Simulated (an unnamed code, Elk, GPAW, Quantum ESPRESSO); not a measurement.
Equation of state of RuAl under LDA

The structure is cubic, space group Pm-3m (No. 221). Conventional cell: a = 2.992 Å, b = 2.992 Å, c = 2.992 Å, α = 90.00°, β = 90.00°, γ = 90.00°. Ru (site symmetry m-3m) is surrounded by 8 Al at 2.59 Å. Around Al (site symmetry m-3m) lie 8 Ru at 2.59 Å.

The cell was scaled at fixed shape and fractions and run with Elk, all-electron APW+lo, large basis; LDA, k mesh 9 × 9 × 9 on the cell of 2 atoms, fermi-dirac occupations of 0.05 eV, no spin polarisation, no spin-orbit coupling. Energies are those that the program minimises, any entropy of the smearing included. For a metal such a mesh isn't converged to the digits shown.

```csv
V (Å³/atom),energy over the lowest row (meV/atom)
12.5837,5.27
12.8514,0.00
13.1192,2.91
13.3869,13.12
13.6547,29.86
13.9224,?
14.1901,80.26
```

**Question.** Fit the third-order Birch-Murnaghan form, give V0, B0 and B′, and predict the energy left open.

**Answer.** With y = (V0/V)^(2/3), E = E0 + (9 V0 B0/16) [(y - 1)³ B′ + (y - 1)² (6 - 4y)]. Least squares through the rows shown give V0 = 12.8854 Å³/atom, E0 = -0.06 meV, B0 = 231.7 GPa (1 eV/Å³ = 160.218 GPa) and B′ = 4.39, with a largest miss of 0.01 meV. At V = 13.9224 the form with these constants gives 52.45 meV; the run gave 52.46 meV an atom. Other set-ups at this level, from all their volumes (Å³/atom, GPa): GPAW, the program's PAW data sets (release 1.2.1) made for this functional: V0 12.930, B0 230.9; the unnamed code, all-electron LAPW, scalar-relativistic: V0 12.882, B0 232; Quantum ESPRESSO, GBRV 1.5 LDA: V0 12.897, B0 232.7.

Wall-clock times with 2 atoms in the input: LDA equation of state in the unnamed code, 96 s on one thread. The hosts were shared with other jobs. The unnamed code was a development build. The version of Quantum ESPRESSO was 7.5.
